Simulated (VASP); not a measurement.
Nb2AsC: core levels with PBEsol

Crystal: Nb2AsC.

```
CELL_PARAMETERS angstrom
3.35724 0.00000 0.00000
-1.67862 2.90746 0.00000
0.00000 0.00000 11.93196
ATOMIC_POSITIONS crystal
Nb 0.33333 0.66667 0.40533
Nb 0.66667 0.33333 0.90533
Nb 0.66667 0.33333 0.59467
Nb 0.33333 0.66667 0.09467
As 0.66667 0.33333 0.25000
As 0.33333 0.66667 0.75000
C 0.00000 0.00000 0.50000
C 0.00000 0.00000 0.00000
```

The cell comes from a database or a generator and needn't be the stable form of this composition.

```json
{"Program": "VASP 6.6.1", "Task": "core levels", "Functional": "PBEsol", "Potentials or basis": "VASP PAW PBE potentials, release 64 (Nb_sv, As, C)", "Cutoff": "520 eV", "k mesh": "10 × 10 × 3", "Occupations": "methfessel-paxton, width 0.1 eV", "Spin": "no spin polarisation", "Further INCAR settings": "ALGO = Fast; EDIFF = 1e-06; NELECT = 70.5"}
```

```yaml
Largest_force: 0.765 eV/Å
Band_gap_on_the_k_mesh: none (metal or under the smearing width)
```

Forces in eV/Å, atoms in the order of the input:
```
Nb   0.000  0.000  0.765
Nb   0.000  0.000  0.439
Nb   0.000  0.000 -0.727
Nb   0.000  0.000 -0.491
As   0.000  0.000  0.304
As   0.000  0.000 -0.042
C    0.000  0.000 -0.259
C    0.000  0.000  0.010
```

Levels at points of the mesh, in eV from the Fermi level:
```csv
k point,band 33,band 34,band 35,band 36,band 37,band 38
"(0.00, 0.00, 0.00)",-1.15,-1.15,-1.07,0.11,0.15,0.15
"(0.50, 0.00, 0.00)",-2.08,-0.92,0.93,1.02,1.03,1.37
```

Core levels (eV, on the scale of the bands):
```
atom                                                                levels
1 Nb  1s -18812.7, 2s -2637.2, 2p -2355.6, 3s -437.7, 3p -345.5, 3d -195.7
2 Nb  1s -18791.8, 2s -2617.1, 2p -2335.2, 3s -425.5, 3p -333.4, 3d -182.9
3 Nb  1s -18792.0, 2s -2617.2, 2p -2335.3, 3s -425.6, 3p -333.5, 3d -183.0
4 Nb  1s -18791.8, 2s -2617.0, 2p -2335.1, 3s -425.5, 3p -333.3, 3d -182.9
5 As   1s -11701.8, 2s -1470.4, 2p -1287.2, 3s -174.4, 3p -117.8, 3d -24.8
6 As   1s -11701.6, 2s -1470.2, 2p -1287.1, 3s -174.3, 3p -117.7, 3d -24.8
```

Run time: 4.4 min on 4 MPI ranks on AMD EPYC 7R13 Processor (Zen 3), on a shared host, peak memory 0.36 GiB a rank.

Caveat: the cell is charged against a uniform background, so pressure and absolute levels hang on convention; the PAW data sets were made with another functional, which shifts forces and pressure a little.
